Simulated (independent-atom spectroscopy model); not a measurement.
# AlTlSe₂: photoelectron survey

Material: AlTlSe₂, density 6.183 g/cm³ (from a cell in the Crystallography Open Database). Peak areas are calculated for a homogeneous solid (computed cross sections, dipole angular factors, TPP-2M paths, tabulated binding energies of the elements, no chemical shifts). The TPP-2M gap parameter is set to 0, which shortens the paths if the solid is an insulator. At this photon energy non-dipole terms are ignored and TPP-2M is extrapolated. Listed are full shells bound by more than 14 eV, with kinetic energy above 150 eV and area above 1 % of the strongest (a doublet is listed only if both partners pass the cuts on binding and kinetic energy, and then whole if its stronger partner passes 1 %); Auger lines and the 2s levels of N, O and F are left out, and shallow levels are bands in real solids.

Input settings:

```yaml
task: "xps"
elements: ["Al", "Tl", "Se"]
counts: [1, 1, 2]
density: 6.183   # g/cm^3
photon_energy: 2984.3   # eV
source_analyser_angle: 54.7   # deg
valence_electrons: 18
tpp_gap_parameter: 0.0   # eV
```

Conditions: photon energy 2984.3 eV, 54.7° between source and analyser.

```tsv
binding energy (eV)	assignment	relative intensity
54.6	Se 3d5/2	3.9
55.5	Se 3d3/2	2.7
73.5	Tl 5p3/2	6.4
94.6	Tl 5p1/2	3.1
117.8	Al 2s	2.3
117.8	Tl 4f7/2	19.4
122.2	Tl 4f5/2	15.5
136.0	Tl 5s	2.8
160.7	Se 3p3/2	17.8
166.5	Se 3p1/2	9.5
229.6	Se 3s	12.3
385.0	Tl 4d5/2	47.2
405.7	Tl 4d3/2	33.7
609.5	Tl 4p3/2	29.5
720.5	Tl 4p1/2	12.7
846.2	Tl 4s	9.7
1433.9	Se 2p3/2	94.7
1474.3	Se 2p1/2	49.2
1559.0	Al 1s	23.4
1652.0	Se 2s	40.3
2389.0	Tl 3d5/2	100.0
2485.0	Tl 3d3/2	62.8
```
